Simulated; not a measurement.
**Bands of NaYSe2**

```
CELL_PARAMETERS angstrom
2.06186 1.19041 6.92216
-2.06186 1.19041 6.92216
0.00000 -2.38083 6.92216
ATOMIC_POSITIONS crystal
Na 0.00000 0.00000 0.00000
Y 0.50000 0.50000 0.50000
Se 0.75596 0.75596 0.75596
Se 0.24404 0.24404 0.24404
```

Atom numbers follow the list: Na1, Y2, Se3, Se4.

Structure from Materials Project entry mp-999448 (possibly hypothetical), not relaxed further.

All numbers below come from an electronic-structure code, DFT, PBE, all-electron LAPW, scalar-relativistic.

Sampling and basis: a Γ-centred 9×9×9 k mesh, Fermi–Dirac smearing of 0.01 eV, basis error target 1 meV/atom, no spin polarisation.

Points in fractions of the reciprocal vectors of this cell: Γ (0, 0, 0), T (0.5, 0.5, 0.5), H2 (0.814, 0.186, 0.5), H0 (0.5, -0.186, 0.186), L (0.5, 0, 0), S0 (0.343, -0.343, 0), S2 (0.657, 0, 0.343), F (0.5, 0, 0.5). The path joins them by straight lines in the order Γ–T–H2–H0–L–Γ–S0–S2–F; legs that retrace an earlier one aren't tabulated. Energies are in eV from the top of the valence band.

(1) List the levels at H2 between -5 and 5 eV.

(2) List the levels at S0 between -5 and 5 eV.

(3) List the levels at L between -5 and 5 eV.

(4) What is the band gap?

Results:

(1) -2.70, -2.62, -2.24, -1.79, -1.35, -1.09, 3.26, 3.61, 4.12.

(2) -2.72, -2.48, -2.37, -1.75, -1.39, -1.13, 3.28, 3.82, 3.93, 4.97.

(3) -3.19, -2.40, -1.96, -1.56, -1.28, -0.77, 2.27, 4.49, 4.52.

(4) 1.84 eV, indirect from Γ to F (0.5, 0, 0.5).

Time and hardware: the run behind this (4 atoms in its input) took 93 s (wall time) on one thread (processor not recorded). The command was `dft run input.yaml --threads 1 --pin off --max-ram 3072MiB --backend cpu --events-out ev --progress --plain --runs-dir out`. The program was a development build.
